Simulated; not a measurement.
# TaP (I4_1md): notebook

One crystal, TaP, is run at these levels: PBE; tasks: single point.

Program: an electronic-structure code. These are calculated values, not measurements. Logs are shortened: lines on timing, memory, paths and dates and some standing lists are left out, and cuts for length are marked.

## Step 1: The structure

Symmetry: I4_1md, No. 109, tetragonal system. The conventional cell has a = 3.325 Å, b = 3.325 Å, c = 11.401 Å, α = 90.00°, β = 90.00°, γ = 90.00°. Ta (site symmetry 2mm) is surrounded by 6 P at 2.53 to 2.54 Å. Around P (site symmetry 2mm) lie 6 Ta at 2.53 to 2.54 Å.

The cell is a database's computed one.

## Step 2: Single point, PBE

The input, input.yaml:

```yaml
crystal:
  lattice:
    - [-1.6624996, 1.6624996, 5.70069652]
    - [1.6624996, -1.6624996, 5.70069652]
    - [1.6624996, 1.6624996, -5.70069652]
  atoms:
    - { symbol: Ta, position: [0.74958442, 0.74958442, 0.0] }
    - { symbol: Ta, position: [0.49958442, 0.99958442, 0.5] }
    - { symbol: P, position: [0.16641757, 0.16641757, 0.0] }
    - { symbol: P, position: [0.91641757, 0.41641757, 0.5] }
hamiltonian:
  xc: pbe
  pseudopotentials: { kind: paw }
kpoints:
  mp_grid: { grid: [11, 11, 11] }
scf:
  occupations: { method: gaussian, width: 0.015 }
output:
  forces: true
  stress: true
  eigenvalues: true
```

Potentials or basis: built-in PAW.

Command:

```console
dft run input.yaml --threads 2 --pin off --max-ram 5632MiB --backend cpu --events-out ev --progress --plain --runs-dir out
```

The program printed:

```text
Warning: RAYON_NUM_THREADS=2 ignored (pool sized by the plan → 2); use --threads N
basis.fft_grid_basis auto: the FFT boxes are laid along the combinations [[1, 0, 1], [0, 1, 1], [0, 0, 1]] of the cell's own vectors, 3.325, 3.325 and 6.167 Å long. The dense box has 24×24×45 points. Along the cell's own vectors, as sized, it would have 45×45×45, 3.52 times as many. Of the 8 symmetry operations that the crystal satisfies within crystal.symmetry.tolerance (time reversal apart; of a slab, those that keep its plane) the dense box along the cell's own vectors carries 8, and the one as laid loses 6 of those. basis.fft_grid_basis: typed keeps the cell's own vectors: state it where this run's energies or levels are differenced outside the engine with another run's, or held beside a run that keeps those vectors.
Engine: dft, x86_64-unknown-linux-gnu
Pseudopotentials: kind: paw
Pseudopotential: Ta, paw, valence charge 13, recommended cutoff 420 eV (normal), Ta.paw
Pseudopotential: P, paw, valence charge 5, recommended cutoff 420 eV (normal), P.paw
Functional definition: PBE
  parameter kappa = 0.804
  parameter beta = 0.06672455060314922
  exchange = pbe_x(kappa = kappa, mu = beta*pi^2/3)
  correlation = pbe_c(beta = beta)
Crystal: 4 atoms, lattice volume = 63.025 Å³
Basis set: ecut = 420 eV, 1215 PW (Γ), FFT grids on a1+a3, a2+a3, a3, exchange–correlation on 48×48×90 points (8 copies of the dense FFT grid, shifted against one another)
Bands: 22, of which v1, the nominal top of the filled ones, is band 18 counted from 1 (17 counted from 0)
Symmetry: 8 space group operations
Space group: I41md (ITA 109), of the structure as read, at distance tolerance 4.0e-5 Å
k-points: 126 of 1331 (time reversal used)
Non-local potential: Ta, projectors of the file, l = 0: 3, l = 1: 2, l = 2: 2, l = 3: 1
Non-local potential: P, projectors of the file, l = 0: 2, l = 1: 2, l = 2: 2
PAW form: soft (Blöchl's): semilocal exchange-correlation on the pseudo side does not see the compensation charge
PAW one-centre angular grid: Ta, 590 points (default); XC on 64 Gauss nodes
PAW one-centre angular grid: P, 110 points (default); XC on 64 Gauss nodes
Initial density: superposition of atomic densities (neutral atoms: chi_scale 0, normalization atom), corrected by the library's trained network
Initial wavefunctions: pseudopotential atomic-orbital guess
Functional: x = pbe(κ = 0.804, μ = 0.2195149727645171), c = pbe(β = 0.06672455060314922)
SCF iter   1: F=—  HF=-21379.707627 eV  |F-HF|=—  |Δ(HF+E_count)|=         —  Δρ=8.17e-3  dr2=3.62e-2  ethr=1.77e-3  ⟨swp⟩=6.1  Hψ=14590  notcnv=0
preconditioner: auto → none  [insulator: Δε(μ)=0.025 eV  Ē_g=7.235 eV  σ=0.015 eV  W_gap=0.75  n_scr=12 (ndim 8)  ℏωp=20.9 eV  f_vac=0.000  D(μ)=0.46/eV (n_scr^D=2)  ε∞_Penn≈9.4]
SCF iter   2: F=—  HF=-21379.702740 eV  |F-HF|=—  |Δ(HF+E_count)|=   4.89e-3  Δρ=3.28e-3  dr2=2.63e-3  ethr=1.01e-4  ⟨swp⟩=3.1  Hψ=5437  notcnv=0
SCF iter   3: F=—  HF=-21379.703683 eV  |F-HF|=—  |Δ(HF+E_count)|=   9.43e-4  Δρ=1.18e-3  dr2=3.25e-4  ethr=7.31e-6  ⟨swp⟩=1.3  Hψ=2817  notcnv=0
SCF iter   4: F=—  HF=-21379.703868 eV  |F-HF|=—  |Δ(HF+E_count)|=   1.85e-4  Δρ=8.43e-5  dr2=1.91e-6  ethr=9.03e-7  ⟨swp⟩=2.7  Hψ=4046  notcnv=0
SCF iter   5: F=—  HF=-21379.703869 eV  |F-HF|=—  |Δ(HF+E_count)|=   5.45e-7  Δρ=1.57e-5  dr2=6.01e-8  ethr=5.31e-9  ⟨swp⟩=2.0  Hψ=4763  notcnv=0
SCF iter   6: F=-21379.703869 eV  HF=-21379.703869 eV  |F-HF|=1.90e-9  |Δ(HF+E_count)|=   2.76e-8  Δρ=2.69e-6  dr2=3.69e-9  ethr=1.67e-10  ⟨swp⟩=2.0  Hψ=9971  notcnv=0
SCF 1 converged in 6 iterations: F = -21379.703869 eV  dr2 = 3.69e-9
SCF converged after 6 iterations
Free energy (F): -21379.703869 eV
Harris-Foulkes:  -21379.703869 eV  (|F-HF|=1.90e-9)
Internal energy: -21379.703767 eV  (E = F + TS)
E sigma→0 (E₀):  -21379.703818 eV
Entropy (-TS):   -0.000102 eV (-0.026 meV/atom)
Fermi energy:    16.031898 eV
--- Per-component energies (eV) ---
  E_band       = -210.171420
  E_kinetic    = 880.277240
  E_local      = -1407.388135  (includes V_loc(G=0)·N_el)
  E_nonlocal   = 96.319155
  E_hartree    = 499.251494
  E_xc         = -564.418250
  E_vxc        = -535.697718  (∫ρ·V_xc dr)
  E_paw        = -17932.573631  (= ΣΔE_a)
  E_vpaw       = -242.185389  (= ΣTr[D̂ρ^β])
  E_aug_tail   = 0.000315  (compensation charges beyond the density's cutoff)
  E_ewald      = -2951.171955
  E_smearing   = -0.000102  (= −TS)
  E_closure    = 0.000000  (closes the sum)
  Σ components = -21379.703869   (vs F -21379.703869, Δ=0.00e0)
--- Forces (eV/Å), atoms counted from 1 ---
  atom   1  Ta    -0.00000000    -0.00000000    -0.01297701
  atom   2  Ta     0.00000000    -0.00000000    -0.01297701
  atom   3  P     -0.00000000     0.00000000     0.01297923
  atom   4  P      0.00000000     0.00000000     0.01297923
  max |Σ_I F_I| component: 4.43e-6 eV/Å
--- Stress (GPa, compression-positive) ---
        1.938665       0.000000      -0.000000
        0.000000       1.938665       0.000000
       -0.000000       0.000000       1.244081
  P = ⅓ Tr σ = 1.7071 GPa (17.071 kbar)
--- Band table (eV; the first three rows and the last of 126) ---
  k-point 0: bands = ["-51.9835", "-51.9679", "-18.6803", "-18.5318", "-18.5318", "-18.3906", "-18.3906", "-18.3516", "2.3250", "5.1081", "8.9818", "12.6481", "13.4939", "13.4939", "13.5377", "14.0488", "14.3972", "14.3972", "17.0877", "18.0341", "18.6118", "19.2010"]
  k-point 1: bands = ["-51.9820", "-51.9671", "-18.6714", "-18.5507", "-18.5460", "-18.4101", "-18.4050", "-18.3499", "2.5710", "5.2064", "9.1122", "12.2627", "13.1938", "13.2666", "13.2816", "13.8704", "14.5416", "14.7323", "16.6752", "17.3715", "18.7256", "18.8854"]
  k-point 2: bands = ["-51.9780", "-51.9650", "-18.6537", "-18.5993", "-18.5769", "-18.4553", "-18.4421", "-18.3527", "3.2483", "5.4082", "9.5960", "11.3314", "12.0871", "12.5702", "12.7559", "14.0900", "15.0463", "15.1936", "16.3317", "16.4625", "18.2824", "19.4823"]
  k-point 125: bands = ["-51.9753", "-51.9750", "-18.5643", "-18.5360", "-18.5182", "-18.5085", "-18.3995", "-18.3829", "3.5096", "3.5352", "11.3367", "11.4438", "12.4920", "12.8165", "13.0660", "13.5009", "14.7593", "15.3092", "17.1217", "17.9661", "18.3985", "18.8534"]
```

Wall time 3.5 s (2 threads of Intel Xeon 6975P-C (Granite Rapids), shared host); peak memory 0.51 GiB.

What came out:

| Quantity | Value |
| --- | --- |
| Free energy | -21379.7039 eV |
| Pressure | 1.7 GPa |
| Largest force | 0.013 eV/Å |
| Band gap on the k mesh | none (metal or under the smearing width) |

Forces on the atoms (eV/Å):
```
Ta   0.000  0.000 -0.013
Ta   0.000  0.000 -0.013
P    0.000  0.000  0.013
P    0.000  0.000  0.013
```

Stress tensor (GPa, compression positive):
```
1.94 0.00 0.00
0.00 1.94 0.00
0.00 0.00 1.24
```

Levels at points of the mesh, in eV from the Fermi level:
| k point | band 15 | band 16 | band 17 | band 18 | band 19 | band 20 | band 21 | band 22 |
| --- | --- | --- | --- | --- | --- | --- | --- | --- |
| (0.00, 0.00, 0.00) | -2.49 | -1.98 | -1.63 | -1.63 | 1.06 | 2.00 | 2.58 | 3.17 |

## Step 3: Single point, PBE

input.yaml: that of step 2 with these lines changed.

```diff
@@ -16,3 +16,3 @@
 scf:
-  occupations: { method: gaussian, width: 0.015 }
+  occupations: { method: gaussian, width: 0.016 }
 output:
```

Potentials or basis: built-in PAW.

Command:

```console
dft run input.yaml --threads 2 --pin off --max-ram 5632MiB --backend cpu --events-out ev --progress --plain --runs-dir out
```

Run time: 3.5 s. Hardware: 2 threads of Intel Xeon 6975P-C (Granite Rapids), shared host; peak memory 0.52 GiB.

The run converged. Its results:

```
Free energy            : -21379.7039 eV
Pressure               : 1.7 GPa
Largest force          : 0.013 eV/Å
Band gap on the k mesh : none (metal or under the smearing width)
```

Forces on the atoms (eV/Å):
```
Ta   0.000  0.000 -0.013
Ta   0.000  0.000 -0.013
P    0.000  0.000  0.013
P    0.000  0.000  0.013
```

Stress tensor (GPa, compression positive):
```
1.94 0.00 0.00
0.00 1.94 0.00
0.00 0.00 1.24
```

Levels at points of the mesh, in eV from the Fermi level:
```csv
k point,band 15,band 16,band 17,band 18,band 19,band 20,band 21,band 22
"(0.00, 0.00, 0.00)",-2.49,-1.98,-1.63,-1.63,1.06,2.00,2.58,3.17
```

Spin-orbit coupling is left out, which matters for the levels of Ta.
